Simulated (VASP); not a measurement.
HgSe, 2 atoms in the cell. Symmetry: R3m, No. 160, trigonal system. Conventional cell: a = 4.251 Å, b = 4.251 Å, c = 10.727 Å, α = 90.00°, β = 90.00°, γ = 120.00°. Hg (site symmetry 3m) has 4 Se at 2.61 to 2.68 Å as nearest neighbours. Around Se (site symmetry 3m) lie 4 Hg at 2.61 to 2.68 Å.  The cell isn't the ideal one: equal xy, yz and zx shear strains of +2 %, crystal datasets.

* Program: VASP 6.6.1
* Task: electric field gradients
* Functional: PBE
* Potentials or basis: VASP PAW PBE potentials, release 64 (Hg, Se)
* Cutoff: 520 eV
* k mesh: 8 × 8 × 8
* Occupations: fermi-dirac, width 0.01 eV
* Spin: no spin polarisation
* Dipole correction: no
* Further INCAR settings: ALGO = Fast; EDIFF = 1e-08; NBANDS = 16

Potentials or basis: VASP PAW PBE potentials, release 64 (Hg, Se).

The run is started by

```bash
$ cat potpaw_PBE.64/Hg/POTCAR potpaw_PBE.64/Se/POTCAR > POTCAR
$ mpirun -np 1 vasp_std > vasp.out
```

Hardware: 1 thread of Intel(R) Xeon(R) Platinum 8488C (Sapphire Rapids), on a shared host.

**Question.** How long does it take, and how much memory?

**Answer.** It took 34 s on 1 thread of Intel(R) Xeon(R) Platinum 8488C (Sapphire Rapids), on a shared host, peak memory 0.21 GiB. Counts: scf iterations 14, k points 65.
